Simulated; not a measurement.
# LaSi3Rh under changes of volume

One of the cells (17.992 Å³/atom); the others are scaled copies at fixed shape and fractional positions:

```
La Rh Si
1.0
    -2.13487    2.13487    4.93463
     2.13487   -2.13487    4.93463
     2.13487    2.13487   -4.93463
La Rh Si
1 1 3
Direct
  0.99950 0.99950 0.00000
  0.65453 0.65453 0.00000
  0.76202 0.26202 0.50000
  0.26202 0.76202 0.50000
  0.41193 0.41193 0.00000
```

The cell is a database's computed one.

| Item | Value |
| --- | --- |
| Program | unnamed code |
| Functional | PBEsol |
| Potentials or basis | built-in PAW |
| Cutoff | 420 eV (not typed: the program's choice for these potentials) |
| k mesh | 9 × 9 × 9 |
| Occupations | fermi-dirac, width 0.05 eV |
| Spin | no spin polarisation |

| volume (Å³/atom) | energy over the lowest point (meV/atom) | pressure (GPa) | largest force (eV/Å) |
| --- | --- | --- | --- |
| 16.913 | 12.24 | 5.9 | 0.292 |
| 17.273 | 2.72 | 2.7 | 0.182 |
| 17.632 | 0.00 | -0.2 | 0.082 |
| 17.992 | 3.37 | -2.8 | 0.106 |
| 18.352 | ? | ? | ? |
| 18.712 | 25.90 | -7.1 | 0.193 |
| 19.072 | 43.96 | -8.9 | 0.243 |

Q: What does the run at 18.352 Å³/atom give?

A: Energy over the lowest point 12.20 meV/atom; pressure -5.0 GPa; largest force 0.152 eV/Å.

Worked out: A Birch-Murnaghan fit of order 3 (a polynomial in V^(-2/3)) to the other rows has its minimum at 17.61 Å³/atom with B0 = V·E''(V) = 134 GPa and B' = 4.5 at fixed shape and positions, which overstates the stiffness. It gives 12.20 meV/atom at 18.352 Å³/atom, against the run's 12.20, and -dE/dV = -5.1 GPa, against -5.0.

Energies are extrapolated to zero smearing.

Caveats: the PAW data sets come from PBE, with cores solved anew for the run's functional, which leaves a small shift of forces and pressure.

Time and hardware: 7 timed runs behind this (PBEsol single point; inputs of 5 atoms) took 4.8 to 6.1 s of wall time each (median 5.1 s), on 2 threads of Intel Xeon 6975P-C (Granite Rapids). Launch command: `dft run input.yaml --threads 2 --pin off --max-ram 5632MiB --backend cpu --events-out ev --progress --plain --runs-dir out`. The hosts were shared with other jobs. The program was a development build.
